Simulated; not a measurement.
Orbital-resolved density of states of TaF3

```yaml
crystal:
  lattice:
    - [3.90120, 0.00000, 0.00000]
    - [0.00000, 3.90120, 0.00000]
    - [0.00000, 0.00000, 3.90120]
  atoms:
    - { symbol: Ta, position: [0.00000, 0.00000, 0.00000] }
    - { symbol: F, position: [0.50000, 0.00000, 0.00000] }
    - { symbol: F, position: [0.00000, 0.50000, 0.00000] }
    - { symbol: F, position: [0.00000, 0.00000, 0.50000] }
```

Atom numbers follow the list: Ta1, F2, F3, F4.

The geometry is COD entry 2311073, unchecked; take it as a test cell.

No spin–orbit coupling, which matters for the heavy atoms here.

Theory: DFT, PBE, all-electron LAPW, scalar-relativistic.

The runs use a Γ-centred 6×6×6 k mesh, Fermi–Dirac smearing of 0.01 eV, basis error target 1 meV/atom, no spin polarisation.

States per eV for one atom of each kind, in 0.4 eV bins named by their centres, from the Fermi level, projected on a minimal set of Löwdin-orthogonalised atomic shells; orbitals are real harmonics on the Cartesian axes, equal curves share a column, and empty bins are left out, as is all above 6.3 eV, near the top of the computed bands.

Ta1 5d:

```
# E all dz2=dx2-y2 dxz=dyz=dxy
-12.7 0.26 0.13 0.00
-12.3 0.37 0.18 0.00
-11.9 0.30 0.14 0.01
-11.5 0.23 0.05 0.04
-11.1 0.55 0.03 0.16
-10.7 0.61 0.06 0.17
-10.3 0.56 0.03 0.17
-9.9 0.26 0.01 0.08
-9.5 0.09 0.01 0.02
-9.1 0.04 0.00 0.01
-1.1 0.54 0.00 0.18
-0.7 1.66 0.00 0.55
-0.3 1.63 0.00 0.54
0.1 2.68 0.00 0.89
0.5 3.09 0.00 1.03
0.9 1.76 0.00 0.58
1.3 1.33 0.01 0.44
1.7 0.16 0.01 0.04
2.1 0.06 0.03 0.00
2.5 0.15 0.07 0.00
2.9 0.61 0.30 0.00
3.3 0.90 0.44 0.00
3.7 1.15 0.57 0.00
4.1 0.89 0.44 0.00
4.5 0.50 0.25 0.00
4.9 0.46 0.23 0.00
5.3 0.31 0.15 0.00
5.7 0.20 0.10 0.00
6.1 0.47 0.23 0.00
```

F2 2p:

```
# E all pz=py px
-12.7 0.40 0.00 0.40
-12.3 0.67 0.00 0.67
-11.9 0.65 0.01 0.62
-11.5 0.47 0.09 0.29
-11.1 0.95 0.35 0.25
-10.7 1.68 0.48 0.71
-10.3 1.93 0.66 0.61
-9.9 1.45 0.58 0.28
-9.5 1.99 0.85 0.29
-9.1 2.43 1.14 0.15
-8.7 0.93 0.47 0.00
-0.7 0.03 0.02 0.00
-0.3 0.05 0.03 0.00
0.1 0.12 0.06 0.00
0.5 0.18 0.09 0.00
0.9 0.13 0.06 0.00
1.3 0.12 0.06 0.00
1.7 0.02 0.01 0.00
2.9 0.01 0.00 0.01
3.3 0.02 0.00 0.02
3.7 0.04 0.00 0.04
4.1 0.04 0.00 0.04
4.5 0.03 0.00 0.03
4.9 0.03 0.00 0.03
5.3 0.02 0.00 0.02
5.7 0.02 0.00 0.02
6.1 0.06 0.00 0.05
```

Ta1 6s:

```
# E all
-12.7 0.07
-12.3 0.10
-11.9 0.07
-11.5 0.03
-11.1 0.01
-10.7 0.02
-10.3 0.02
-9.9 0.01
-9.5 0.01
-0.3 0.03
0.1 0.12
0.5 0.17
0.9 0.21
1.3 0.24
1.7 0.26
2.1 0.25
2.5 0.23
2.9 0.20
3.3 0.17
3.7 0.14
4.1 0.11
4.5 0.09
4.9 0.12
5.3 0.07
5.7 0.04
6.1 0.18
```

Run time: the run behind this (4 atoms in its input) needed 57 s of wall time on one thread (processor not recorded). The program was a development build.
